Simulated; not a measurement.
Rb$_{2}$TaCuS$_{4}$: the gap from level to level

A database entry relaxed whole under r2SCAN at zero pressure (Fddd, No. 70):

```
Rb Ta Cu S
1.0
     0.00000    6.81669   12.01078
     2.78999    0.00000   12.01078
     2.78999    6.81669    0.00000
Rb Ta Cu S
4 2 2 8
Direct
  0.07189 0.07189 0.42811
  0.42811 0.42811 0.07189
  0.17811 0.17811 0.82189
  0.82189 0.82189 0.17811
  0.25000 0.25000 0.25000
  0.00000 0.00000 0.00000
  0.75000 0.75000 0.75000
  0.50000 0.50000 0.50000
  0.15739 0.45001 0.53513
  0.45001 0.15739 0.85747
  0.85747 0.53513 0.45001
  0.53513 0.85747 0.15739
  0.09261 0.79999 0.71487
  0.79999 0.09261 0.39253
  0.39253 0.71487 0.79999
  0.71487 0.39253 0.09261
```

Its volume is 28.55 Å³ an atom, +1.3 % against the entry's 28.19, a cell as deposited in COD (2004).

Single points on this cell with plane-wave PAW DFT (r2SCAN 500 eV, hybrids 420 eV; fermi-dirac occupations of width 0.020 eV; no moments): r2SCAN on a 4×4×4 Γ-centred mesh; r2SCAN with spin-orbit coupling on a 2×2×2 Γ-centred mesh; HSE06 on a 2×2×2 Γ-centred mesh; PBE0 on a 2×2×2 Γ-centred mesh.

What does each level give for gap and charges?

The runs give:

| level | gap (eV), or kind | pressure (GPa) | Bader charge of Rb (e) | Bader charge of Ta (e) | Bader charge of Cu (e) | Bader charge of S (e) |
| --- | --- | --- | --- | --- | --- | --- |
| r2SCAN | 2.60 | 0.0 | +0.85 | +1.98 | +0.47 | -1.04 |
| r2SCAN with spin-orbit coupling | 2.58 | 0.0 | +0.85 | +1.98 | +0.47 | -1.04 |
| HSE06 | its mesh misses the band edges | 0.4 | +0.85 | +2.02 | +0.42 | -1.04 |
| PBE0 | its mesh misses the band edges | 0.4 | +0.85 | +2.03 | +0.42 | -1.04 |

Under r2SCAN the gap is 2.60 eV, over mesh and band path. Spin-orbit coupling moves the r2SCAN gap by -0.02 eV. The charge on Ta goes from +1.98 to +2.02 e under HSE06.

Caveats: the relaxation kept the start's symmetry; hybrid pressures are good to a few tenths of a GPa; pressure is positive in compression.

Time and hardware: 5 timed runs behind this (inputs of 16 atoms) needed 89 s to 6.5 min of wall time each (median 2.2 min), on 6 threads of Intel Xeon Platinum 8488C (Sapphire Rapids). Launch command: `dft run input.yaml --threads 6 --pin off --max-ram 14336MiB --backend cpu --events-out ev --progress --plain --runs-dir out`. The hosts were shared, and the program was a development build.
